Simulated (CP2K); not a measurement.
Crystal: NbC (Niobocarbide).

```
Nb C
1.0
     3.16013    0.00000    0.00000
     1.58007    2.73675    0.00000
     1.58007    0.91225    2.58024
Nb C
1 1
Direct
  0.00000 0.00000 0.00000
  0.50000 0.50000 0.50000
```

Base run:

```yaml
Program: CP2K 2026.2
Functional: SCAN
Potentials_or_basis: POTENTIAL_UZH Nb GTH-PBE-q13, C GTH-PBE-q4; TZVP-MOLOPT-PBE-GTH basis
Density_cutoff: 9184 eV
k_mesh: 10 × 10 × 10
Occupations: fermi-dirac, width 0.05 eV
Spin: no spin polarisation
```

Its results: band gap on the k mesh none (metal or under the smearing width); pressure 3.7 GPa.

Question: After a change of settings the same cell gave: band gap on the k mesh none (metal or under the smearing width); pressure 7.7 GPa. Which change was it?
A. functional from SCAN to revPBE
B. functional from SCAN to HLE16
C. functional from SCAN to WC
D. functional from SCAN to PBEsol

Answer: A.

Caveats: the potentials were made for another functional, which shifts forces and pressure; the basis of atomic orbitals isn't converged, which shifts pressures, moduli and gaps.

Runs at the PBE level aren't shown here.

Time and hardware: 6 timed runs behind this (inputs of 2 atoms) took 68 s to 2.6 min of wall time each (median 69 s), on one thread of Arm Neoverse V2. Launch command: `OMP_NUM_THREADS=1 cp2k.psmp -i nbc_charges.inp -o nbc_charges.out`. The hosts were shared, so the times are rough.
